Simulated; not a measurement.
# Epitaxial strain in CoSn: moduli and critical thickness

Computed with DFT PBEsol, scalar-relativistic, plane waves, PAW. Settings: 420 eV cutoff, 12×12×8 k-mesh, Gaussian smearing of 0.10 eV, no spin polarisation.

Starting point, cell and atoms relaxed:

```
Co Sn
1.0
     5.21972    0.00000    0.00000
    -2.60986    4.52041    0.00000
     0.00000    0.00000    4.16847
Co Sn
3 3
Direct
  0.00000 0.50000 0.00000
  0.50000 0.50000 0.00000
  0.50000 0.00000 0.00000
  0.66667 0.33333 0.50000
  0.33333 0.66667 0.50000
  0.00000 0.00000 0.00000
```

The a-b plane is strained alike in both directions, as on a substrate, while c and the atoms relax within the symmetry that the strain leaves. Stress is positive in compression; energies are free energies at the smearing used, per atom. In a metal the modulus and the response of c depend on the k mesh and the smearing, and in simple metals such as Al they can be off by tens of per cent.

```tsv
strain (%)	c (Å)	σ in plane (GPa)	ΔE (meV/atom)
-6.0	4.3154	27.04	146.52
-4.0	4.2615	16.17	60.87
-2.0	4.2125	7.26	14.23
+0.0	4.1685	-0.01	0.00
+2.0	4.1269	-5.86	12.55
+4.0	4.0865	-10.44	46.84
+6.0	4.0452	-13.91	98.27
```

Task: Get the biaxial modulus twice, from the stresses and from the energies of the innermost pair.

Result: From stress: M = −Δσ/Δε = (7.26 − (-5.86)) / 0.040 = 328 GPa. Two in-plane directions each store σε/2, so the energy density is Mε²: M = (mean ΔE)/(V ε²) = 13.39 meV / (16.393 Å³ × 0.020²) × 0.16022 GPa Å³/meV = 327 GPa. The two agree.

Task: How well does Mε², with M from the stresses, predict the outermost points?

Result: 120.8 meV predicted against 146.5 computed at -6.0 %; 120.8 meV predicted against 98.3 computed at +6.0 %. Compression costs more than stretching, the usual sign of bonds that stiffen as they shorten.

Task: How does c respond, and up to what thickness can a film with 1 % or 2 % misfit stay coherent on a thick substrate?

Result: c answers with ε_c = −0.51 ε. In an isotropic solid that ratio is 2ν/(1 − ν), so ν = r/(2 + r) = 0.20. A film of thickness h stores Mε²h per area, 32.8 mJ/m² per nm at 1 %. The Matthews–Blakeslee balance for pure edge misfit dislocations, h = b/(8πf(1 + ν)) × (ln(h/b) + 1), with b taken as the in-plane vector a = 5.22 Å, solved by iteration, gives 5.9 nm at f = 1 % and 2.0 nm at 2 %. This is an isotropic estimate in which the moduli cancel; the real Burgers vector, glide system, anisotropy and slow kinetics can shift it by a factor of a few, mostly upward.

Wall times with 6 atoms in the input, where recorded: PBEsol single point, 51 s; PBEsol cell relaxation (6 runs), 1.9 to 3.6 min each. They ran on one thread of AMD EPYC 7R43 (Zen 3). Launch command: `dft run input.yaml --threads 1 --pin off --max-ram 2560MiB --backend cpu --events-out ev --progress --plain --runs-dir out`. The times give a sense of scale, and aren't a controlled comparison. The hosts were shared, so the times are rough. The program was a development build.
